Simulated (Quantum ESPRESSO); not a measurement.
Ge2Mo:

```xyz
3
Lattice="-1.6601 1.6601 4.0932 1.6601 -1.6601 4.0932 1.6601 1.6601 -4.0932" Properties=species:S:1:pos:R:3 pbc="T T T"
Mo    0.0000    0.0000    0.0000
Ge    0.0000    0.0000    2.7697
Ge    0.0000    0.0000    5.4167
```

The cell comes from a database or a generator and needn't be the stable form of this composition.

| Property | Result |
| --- | --- |
| Program | Quantum ESPRESSO 7.5 |
| Task | single point |
| Functional | PBEsol |
| Potentials or basis | GBRV 1.5 PBEsol |
| Cutoff | 612 eV |
| Density cutoff | 4898 eV |
| k mesh | 11 × 11 × 11 |
| Occupations | fermi-dirac, width 0.05 eV |
| Spin | no spin polarisation |

On this cell: pressure -2.7 GPa; largest force 0.060 eV/Å; band gap on the k mesh none (metal or under the smearing width).

The same run follows on a disturbed copy (atoms moved at random, drawn with an rms of 0.05 Å):

```
Mo Ge
1.0
    -1.66010    1.66010    4.09319
     1.66010   -1.66010    4.09319
     1.66010    1.66010   -4.09319
Mo Ge
1 2
Direct
  0.01634 0.99462 0.00767
  0.33169 0.32600 0.98236
  0.66364 0.66549 0.00999
```

Question: What does the disturbed cell give?

Answer: The energy (extrapolated to zero smearing) moves by +8.2 meV/atom; pressure -2.3 GPa; largest force 0.437 eV/Å; band gap on the k mesh none (metal or under the smearing width).

Forces in eV/Å, atoms in the order of the input:
```
Mo   0.123 -0.370 -0.198
Ge   0.214  0.319 -0.073
Ge  -0.337  0.051  0.271
```

Stress tensor (GPa, compression positive):
```
-3.00  0.01 -0.16
 0.01 -3.04  0.09
-0.16  0.09 -0.85
```

Of two timed runs behind this (PBEsol single point; inputs of 3 atoms), the shorter took 75 s of wall time and the longer 5.9 min, on 2 MPI ranks of Arm Neoverse V2. Launch command of the longer: `OMP_NUM_THREADS=1 mpirun -n 2 pw.x -nk 2 -in pw.in > pw.out`. The hosts were shared with other jobs.
